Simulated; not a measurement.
# Cd2Hg: squeezing one contact

One table from this session's results is given with a row withheld; the runs are named, their logs left out.

Method: DFT PBE, with the methods named in each step.

### Starting point

Symmetry: I4/mmm, No. 139, tetragonal system. Conventional cell: a = 4.018 Å, b = 4.018 Å, c = 8.582 Å, α = 90.00°, β = 90.00°, γ = 90.00°. Cd (site symmetry 4mm) has 5 Cd at 2.85 to 3.19 Å and 5 Hg at 2.87 to 3.18 Å as nearest neighbours. Hg (site symmetry 4/mmm) is surrounded by 10 Cd at 2.87 to 3.18 Å.

Coordinates:

```cif
data_structure
_symmetry_space_group_name_H-M 'P 1'
_symmetry_Int_Tables_number 1
_cell_length_a 5.1463
_cell_length_b 5.1463
_cell_length_c 5.1463
_cell_angle_alpha 134.043
_cell_angle_beta 134.043
_cell_angle_gamma 67.021
_cell_volume 69.27
loop_
_atom_site_label
_atom_site_type_symbol
_atom_site_fract_x
_atom_site_fract_y
_atom_site_fract_z
_atom_site_occupancy
Cd1 Cd 0.33421 0.33421 0.00000 1
Cd2 Cd 0.66579 0.66579 0.00000 1
Hg1 Hg 0.00000 0.00000 0.00000 1
```

Atoms are numbered in the order of the input: Cd1, Cd2, Hg3.

The first run:

File input.yaml:

```yaml
crystal:
  lattice:
    - [-2.0090242229, 2.0090242229, 4.2908676825]
    - [2.0090242229, -2.0090242229, 4.2908676825]
    - [2.0090242229, 2.0090242229, -4.2908676825]
  atoms:
    - { symbol: Cd, position: [0.33421011, 0.33421011, 0.0] }
    - { symbol: Cd, position: [0.66578989, 0.66578989, 0.0] }
    - { symbol: Hg, position: [0.0, 0.0, 0.0] }
kpoints:
  mp_grid: { grid: [11, 11, 11] }
scf:
  occupations: { method: fermi_dirac, width: 0.05 }
hamiltonian:
  xc: pbe
  pseudopotentials: { kind: all_electron, lapw: { basis_error: 0.001 } }
output:
  forces: true
  stress: true
  eigenvalues: true
  populations: true
```

The run is started by

```
$ dft run input.yaml --threads 1 --pin off --max-ram 3072MiB --backend cpu --events-out ev --progress --plain --runs-dir out
```

Among the steps run: The bond as given, LAPW; Shortest bond scaled by 1, norm-conserving; Shortest bond scaled by 1.1, LAPW; Shortest bond scaled by 1.1, norm-conserving; Shortest bond scaled by 0.94, LAPW; Shortest bond scaled by 0.94, crystal datasets; Shortest bond scaled by 0.7, LAPW; Shortest bond scaled by 0.7, crystal datasets; Shortest bond scaled by 0.64, LAPW; Shortest bond scaled by 0.64, crystal datasets.

One table of the session follows, with a row left open; its other results are not shown here.

| method | length (Å) | force along the bond (eV/Å) | pressure (GPa) | largest force (eV/Å) |
| --- | --- | --- | --- | --- |
| LAPW | 1.821 | 35.827 | 52.72 | 35.827 |
| LAPW | 1.992 | 18.277 | 29.32 | 18.277 |
| LAPW | 2.675 | 0.957 | 2.57 | 0.957 |
| LAPW | 2.846 | 0.049 | 1.96 | 0.049 |
| LAPW | 3.130 | -1.041 | 3.23 | 1.041 |
| PAW | 1.821 | 35.837 | 52.75 | 35.837 |
| PAW | 1.992 | 18.306 | 29.38 | 18.306 |
| PAW | 2.675 | 0.957 | 2.57 | 0.957 |
| PAW | 2.846 | 0.049 | 1.96 | 0.049 |
| PAW | 3.130 | -1.041 | 3.23 | 1.041 |
| PAW (partial_waves polarizable) | 1.821 | 35.773 | 52.66 | 35.773 |
| crystal datasets | 1.821 | 35.831 | 52.72 | 35.831 |
| crystal datasets | 1.992 | 18.278 | 29.32 | 18.278 |
| crystal datasets | 2.675 | ? | ? | ? |
| norm-conserving | 2.846 | 0.048 | 1.99 | 0.048 |
| norm-conserving | 3.130 | -1.043 | 3.27 | 1.043 |

Estimate the missing values for crystal datasets, 2.675.

As computed: force along the bond (eV/Å): 0.958; pressure (GPa): 2.57; largest force (eV/Å): 0.958. In the column «force along the bond (eV/Å)» it lies between PAW, 2.675 (0.957) and LAPW, 1.992 (18.277).

Caveats from the session: Rows by PAW come from runs of the same series that aren't printed here. Warnings in the runs' records: gradients without spin orbit, crystal datasets made.

Time and hardware: 16 timed runs behind this (inputs of 3 atoms) needed 14 s to 7.3 min of wall time each (median 58 s), on one thread of Arm Neoverse V2. The hosts were shared, so the times are rough. The program was a development build.
